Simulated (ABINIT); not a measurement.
Here is an ABINIT 10.8.3 (patched build) calculation.

File run.abi:

```
# Datasets: one volume each
ndtset 7
getwfk -1
scalecart1 3*0.9795861087
scalecart2 3*0.9864848297
scalecart3 3*0.9932883884
scalecart4 3*1.0000000000
scalecart5 3*1.0066227096
scalecart6 3*1.0131594038
scalecart7 3*1.0196128224

# Pseudopotentials
pp_dirpath "./"
pseudos "Bi.LDA_PW-JTH.xml, La.LDA_PW-JTH.xml"

# Structure
acell 4.6421560185 4.6421560185 4.6421560185 Angstrom
rprim
     0.0000000000     0.7071067812     0.7071067812
     0.7071067812     0.0000000000     0.7071067812
     0.7071067812     0.7071067812     0.0000000000
ntypat 2
znucl 83 57
natom 2
typat 1 2
xred
     0.5000000000     0.5000000000     0.5000000000
     0.0000000000     0.0000000000     0.0000000000

# Plane-wave basis
ecut 20.0
pawecutdg 40.0

# k points
kptopt 1
ngkpt 7 7 7
nshiftk 1
shiftk 0.0 0.0 0.0

# Exchange and correlation
ixc 7

# Bands and occupations
nband 20
occopt 3
tsmear 0.05 eV

# SCF cycle
nstep 100
tolvrs 1.0e-9

# Output
iomode 3
prtwf 1
prtden 0
prteig 0
prtebands 0
```

Potentials or basis: JTH PAW LDA v2.0.

Launch:

```sh
$ abinit run.abi > log 2>&1
```

**Question.** Estimate the equilibrium volume.

**Answer.** 34.41 Å³/atom.

**Question.** Predict the pressure derivative of the bulk modulus.

**Answer.** 4.4.

Energy against volume, from the lowest point:
```csv
volume (Å³/atom),energy (meV/atom)
33.246,7.21
33.954,0.86
34.661,0.00
35.368,4.19
36.076,12.85
36.783,25.42
37.490,41.64
```

Caveat: the cutoff is too short for stress, so the log's stress isn't used; pressures at fixed basis lie under the slope of the energies. LDA usually gives volumes a few per cent too small.

**What was measured.**

From “Tuning the electronic and the crystalline structure of LaBi by pressure”, 2016, arxiv:1607.03560, for a powder of LaBi: bulk modulus 52 ± 1 GPa.

A measured bulk modulus of LaBi is 52 GPa (powder; “Tuning the electronic and the crystalline structure of LaBi by pressure”, 2016, arxiv:1607.03560); the calculated 57 GPa misses it by +9.7 %. The fit is for a static lattice scaled at fixed shape and fixed fractional positions.

The LDA equation of state behind this (2 atoms in its input) took 2.8 min of wall time on one thread of Arm Neoverse V2. The host was shared with other jobs.
